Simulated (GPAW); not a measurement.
# BaFeO3 (Pm-3m) in GPAW: equation of state with LDA

Aim: the equation of state of BaFeO3 with LDA.

Everything below comes from runs of GPAW 26.7.0. Logs are shortened: lines on timing, memory, paths and dates and some standing lists are left out, and cuts for length are marked. The log counts tension as positive stress, the text compression.

**1. The structure**

Symmetry: Pm-3m, No. 221, cubic system. The conventional cell has a = 4.020 Å, b = 4.020 Å, c = 4.020 Å, α = 90.00°, β = 90.00°, γ = 90.00°. Ba (site symmetry m-3m) has 12 O at 2.84 Å as nearest neighbours. Around Fe (site symmetry m-3m) lie 6 O at 2.01 Å. O (site symmetry 4/mmm) has 2 Fe at 2.01 Å as nearest neighbours.

**2. Equation of state, LDA, collinear spin, ferromagnetic start**

File run.py:

```python
from ase import Atoms
from ase.eos import EquationOfState
from ase.io import Trajectory
from ase.units import GPa
from gpaw import GPAW, PW

atoms = Atoms(['Ba', 'Fe', 'O', 'O', 'O'],
              cell=[[4.02, 0.0, 0.0],
                    [0.0, 4.02, 0.0],
                    [0.0, 0.0, 4.02]],
              scaled_positions=[[0.0, 0.0, 0.0],
                                [0.5, 0.5, 0.5],
                                [0.5, 0.0, 0.5],
                                [0.0, 0.5, 0.5],
                                [0.5, 0.5, 0.0]],
              pbc=True)
atoms.set_initial_magnetic_moments([0.0, 3.0, 0.0, 0.0, 0.0])

traj = Trajectory('eos.traj', 'w')
volumes, energies = [], []
for x in [0.94, 0.96, 0.98, 1.0, 1.02, 1.04, 1.06]:
    a = atoms.copy()
    a.set_cell(atoms.cell * x**(1 / 3), scale_atoms=True)
    calc = GPAW(mode=PW(800),
                xc='LDA',
                kpts={'size': (6, 6, 6), 'gamma': True},
                occupations={'name': 'fermi-dirac', 'width': 0.05},
                nbands=33,
                convergence={'density': 1e-05, 'energy': 1e-05},
                maxiter=150,
                txt=f'eos-{x:.2f}.txt')
    a.calc = calc
    energies.append(a.get_potential_energy(force_consistent=True))
    volumes.append(a.get_volume())
    p = -a.get_stress()[:3].mean() / GPa
    calc.write(f'eos-{x:.2f}.gpw')
    traj.write(a)
    print(f'{x:.2f} {volumes[-1]:10.4f} A^3 {energies[-1]:14.6f} eV {p:9.3f} GPa', flush=True)

v0, e0, B = EquationOfState(volumes, energies, eos='birchmurnaghan').fit()
print(f'V0 = {v0:.4f} A^3, E0 = {e0:.6f} eV, B0 = {B / GPa:.2f} GPa')
```

Potentials or basis: the program's PAW data sets (release 1.2.1) made for this functional, pw.

The run is started by

```console
$ OMP_NUM_THREADS=1 python run.py
```

The log of the run:

```text
__  _  _
 | _ |_)|_||  |
 |__||  | ||/\| - 26.7.0

Input parameters:
  mode=PW(ecut=800.0),
  convergence={'density': 1e-05, 'energy': 1e-05},
  kpts=MonkhorstPack(size=(6, 6, 6), gamma=True),
  maxiter=150,
  nbands=33,
  occupations=Occupations(name='fermi-dirac', width=0.05),
  xc=XC(name='LDA')

Diagonalizing LCAO Hamiltonian
Converting LCAO to pw mode
   .---------.
  /|         |
 * |         |
 |O|   Fe    |
 | |  O      |
 | .---------.
 |/    O    /
 Ba--------*

Atoms  # Å, Bohr magnetons
|   | symbol |        x |        y |        z |    initial magnetic moments |
|---|--------|----------|----------|----------|-----------------------------|
| 0 |     Ba | 0.000000 | 0.000000 | 0.000000 | ( 0.0000,  0.0000,  0.0000) |
| 1 |     Fe | 1.968968 | 1.968968 | 1.968968 | ( 0.0000,  0.0000,  3.0000) |
| 2 |      O | 1.968968 | 0.000000 | 1.968968 | ( 0.0000,  0.0000,  0.0000) |
| 3 |      O | 0.000000 | 1.968968 | 1.968968 | ( 0.0000,  0.0000,  0.0000) |
| 4 |      O | 1.968968 | 1.968968 | 0.000000 | ( 0.0000,  0.0000,  0.0000) |

Unit cell  # Å
| periodic |        x |        y |        z |  lengths |    angles |
|----------|----------|----------|----------|----------|-----------|
|      yes | 3.937936 | 0.000000 | 0.000000 | 3.937936 | 90.000000 |
|      yes | 0.000000 | 3.937936 | 0.000000 | 3.937936 | 90.000000 |
|      yes | 0.000000 | 0.000000 | 3.937936 | 3.937936 | 90.000000 |

Number of symmetries: 48
Symmetry operations  # r_c * U_cc + t_c -> r_c
|    | kind |            matrix            |
|----|------|------------------------------|
|  0 |  E   |  1, 0, 0,  0, 1, 0,  0, 0, 1 |
|  1 |  σ   |  1, 0, 0,  0, 1, 0,  0, 0,-1 |
|  2 |  σ   |  1, 0, 0,  0, 0, 1,  0, 1, 0 |
|  3 |  C4  |  1, 0, 0,  0, 0, 1,  0,-1, 0 |
|  4 |  C4  |  1, 0, 0,  0, 0,-1,  0, 1, 0 |
|  5 |  σ   |  1, 0, 0,  0, 0,-1,  0,-1, 0 |
|  6 |  σ   |  1, 0, 0,  0,-1, 0,  0, 0, 1 |
|  7 |  C2  |  1, 0, 0,  0,-1, 0,  0, 0,-1 |
|  8 |  σ   |  0, 1, 0,  1, 0, 0,  0, 0, 1 |
|  9 |  C2  |  0, 1, 0,  1, 0, 0,  0, 0,-1 |
| 10 |  C3  |  0, 1, 0,  0, 0, 1,  1, 0, 0 |
| 11 |  S6  |  0, 1, 0,  0, 0, 1, -1, 0, 0 |
| 12 |  S6  |  0, 1, 0,  0, 0,-1,  1, 0, 0 |
| 13 |  C3  |  0, 1, 0,  0, 0,-1, -1, 0, 0 |
| 14 |  C4  |  0, 1, 0, -1, 0, 0,  0, 0, 1 |
| 15 |  S4  |  0, 1, 0, -1, 0, 0,  0, 0,-1 |
| 16 |  C3  |  0, 0, 1,  1, 0, 0,  0, 1, 0 |
| 17 |  S6  |  0, 0, 1,  1, 0, 0,  0,-1, 0 |
| 18 |  σ   |  0, 0, 1,  0, 1, 0,  1, 0, 0 |
| 19 |  C4  |  0, 0, 1,  0, 1, 0, -1, 0, 0 |
| 20 |  C2  |  0, 0, 1,  0,-1, 0,  1, 0, 0 |
| 21 |  S4  |  0, 0, 1,  0,-1, 0, -1, 0, 0 |
| 22 |  S6  |  0, 0, 1, -1, 0, 0,  0, 1, 0 |
| 23 |  C3  |  0, 0, 1, -1, 0, 0,  0,-1, 0 |
| 24 |  S6  |  0, 0,-1,  1, 0, 0,  0, 1, 0 |
| 25 |  C3  |  0, 0,-1,  1, 0, 0,  0,-1, 0 |
| 26 |  C4  |  0, 0,-1,  0, 1, 0,  1, 0, 0 |
| 27 |  σ   |  0, 0,-1,  0, 1, 0, -1, 0, 0 |
| 28 |  S4  |  0, 0,-1,  0,-1, 0,  1, 0, 0 |
| 29 |  C2  |  0, 0,-1,  0,-1, 0, -1, 0, 0 |
| 30 |  C3  |  0, 0,-1, -1, 0, 0,  0, 1, 0 |
| 31 |  S6  |  0, 0,-1, -1, 0, 0,  0,-1, 0 |
| 32 |  C4  |  0,-1, 0,  1, 0, 0,  0, 0, 1 |
[... 124 lines left out ...]
      filter: 1.17  # [Å]
      core: 0.83  # [Å]
    projectors
    | kind |    occ | energy [eV] | rcut [Å] |
    |------|--------|-------------|----------|
    |   2s |  2.000 |     -23.752 |    0.688 |
    |   2p |  4.000 |      -9.195 |    0.598 |
    |    s |        |       3.459 |    0.688 |
    |    p |        |      18.016 |    0.598 |
    |    d |        |       0.000 |    0.619 |

    Using partial waves for O as LCAO basis

Reference energy: -261749.437128  # eV

eigensolver:
  PPCG
  Converge bands: occupied
  niter=2

density mixing:
  MSR1-Mixer
  Pratt-step length: 0.05
  Maximum mixing coefficient: 0.75
  Old densities: 10
  SVD Regularization: 0.005
  Good broyden scale: 1.0
  Trust region scale: 1.0
  Backstep threshold: 4.0
  History deletion threshold: 6.0
  Fourier metric: weight=20.0, sigma=0.015

occupation numbers:
  Fermi-Dirac:
    width: 0.0500  # eV

poisson solver:
  ecut: 6400.0  # eV

xc functional:
  name: None

convergence criteria:
- Maximum integral of absolute [dens]ity change: 1e-05 electrons / valence electron
- Maximum [total energy] change in last 3 cyles: 1e-05 eV / valence electron
- Maximum integral of absolute [eigenst]ate change: 4e-08 eV^2 / valence electron
maximum number of iterations: 150

SCF iterations
|iter     | |      energy | eigst |  dens |  magmom |
|---------|-|-------------|-------|-------|---------|
|iter:   1| |  -44.248989 | +0.36 |       |  +3.0096|
|iter:   2| |  -42.277291 | -1.47 | -0.79 |  +3.0504|
|iter:   3| |  -40.959162 | -0.76 | -0.87 |  +3.2696|
|iter:   4| |  -40.282183 | -1.37 | -0.96 |  +3.2325|
|iter:   5| |  -40.143844 | -2.22 | -1.28 |  +3.3075|
|iter:   6| |  -40.165470 | -2.74 | -1.58 |  +3.4129|
|iter:   7| |  -40.161830 | -3.78 | -2.08 |  +3.4510|
|iter:   8| |  -40.163484 | -4.14 | -2.47 |  +3.5352|
|iter:   9| |  -40.163141 | -5.04 | -2.63 |  +3.5500|
|iter:  10| |  -40.163054 | -5.23 | -2.96 |  +3.5669|
|iter:  11| |  -40.163053c| -6.73 | -3.75 |  +3.5702|
|iter:  12| |  -40.163051c| -7.38 | -4.07 |  +3.5701|
|iter:  13| |  -40.163050c| -8.48c| -4.99 |  +3.5699|
|iter:  14| |  -40.163050c| -8.94c| -5.35c|  +3.5698|

Converged in 14 steps
Energy contributions relative to reference atoms: (reference = -261749.437128)

Energy contributions:
  Kinetic:          22.988309
  Coulomb:         -22.948104
  Zero:              0.753074
  External:          0.000000
  Xc:              -40.945693
  Entropy:          -0.021273
  Spinorbit:         0.000000
  ----------------------------
  Free energy:     -40.173687
  Extrapolated:    -40.163050

dipole moment: (-34.798989, -34.798989, -34.798989)  # |e|*Ang

Total magnetic moment: (0.000000, 0.000000, 3.569850)

Local magnetic moments
|        x |        y |        z |
|----------|----------|----------|
| 0.000000 | 0.000000 | 0.015793 |  # Ba   0
| 0.000000 | 0.000000 | 2.825509 |  # Fe   1
| 0.000000 | 0.000000 | 0.133492 |  # O    2
| 0.000000 | 0.000000 | 0.133492 |  # O    3
| 0.000000 | 0.000000 | 0.133492 |  # O    4

Fermi level: 7.822
Eigenvalues  # (at kpt = [0.000, 0.000, 0.000])
| band index |      eig [eV] | occ [0-1] |      eig [eV] | occ [0-1] |
|------------|---------------|-----------|---------------|-----------|
|          0 |       -17.201 |     1.000 |       -17.175 |     1.000 |
|        ... |               |           |               |           |
|         12 |         4.480 |     1.000 |         6.294 |     1.000 |
|         13 |         5.630 |     1.000 |         7.201 |     1.000 |
|         14 |         5.630 |     1.000 |         7.201 |     1.000 |
|         15 |         5.903 |     1.000 |         7.201 |     1.000 |
|         16 |         5.903 |     1.000 |         7.265 |     1.000 |
|         17 |         5.903 |     1.000 |         7.265 |     1.000 |
[... 8 lines left out ...]
|         26 |        14.452 |     0.000 |        15.862 |     0.000 |
|         27 |        15.674 |     0.000 |        16.505 |     0.000 |
|        ... |               |           |               |           |
|         32 |        25.309 |     0.000 |        26.101 |     0.000 |

No gap
No difference between direct/indirect transitions

Stress tensor  # eV/Ang^3
|         x |         y |        z |
|-----------|-----------|----------|
|  0.059544 | -0.000000 | 0.000000 |
| -0.000000 |  0.059544 | 0.000000 |
|  0.000000 |  0.000000 | 0.059544 |

# Writing to eos-0.94.gpw (mode='')
```

eos-0.96.txt:

```text
SCF iterations
|iter     | |      energy | eigst |  dens |  magmom |
|---------|-|-------------|-------|-------|---------|
|iter:   1| |  -44.161128 | +0.35 |       |  +3.0096|
|iter:   2| |  -42.168290 | -1.44 | -0.79 |  +3.0534|
|iter:   3| |  -40.923726 | -0.76 | -0.87 |  +3.2875|
|iter:   4| |  -40.211887 | -1.34 | -0.94 |  +3.2540|
|iter:   5| |  -40.056187 | -2.21 | -1.26 |  +3.3478|
[... 60 lines left out ...]
|        ... |               |           |               |           |
|         32 |        24.872 |     0.000 |        25.297 |     0.000 |

No gap
No difference between direct/indirect transitions

Stress tensor  # eV/Ang^3
|         x |         y |        z |
|-----------|-----------|----------|
|  0.072792 | -0.000000 | 0.000000 |
| -0.000000 |  0.072792 | 0.000000 |
|  0.000000 |  0.000000 | 0.072792 |

# Writing to eos-0.96.gpw (mode='')
```

Run time: 12 min. Hardware: 1 thread of Arm Neoverse V2, shared host; peak memory 0.47 GiB.

Results:

| Quantity | Value |
| --- | --- |
| Equilibrium volume | 11.45 Å³/atom (rough: see the caveat) |
| Bulk modulus | 156 GPa (rough) |

Energy against volume, from the lowest point:
| volume (Å³/atom) | energy (meV/atom) |
| --- | --- |
| 12.213 | 0.00 |
| 12.473 | 16.71 |
| 12.733 | 36.99 |
| 12.993 | 60.85 |
| 13.253 | 87.98 |
| 13.513 | 117.90 |
| 13.773 | 150.22 |

Caveat: the minimum lies near or beyond the end of the volumes run.
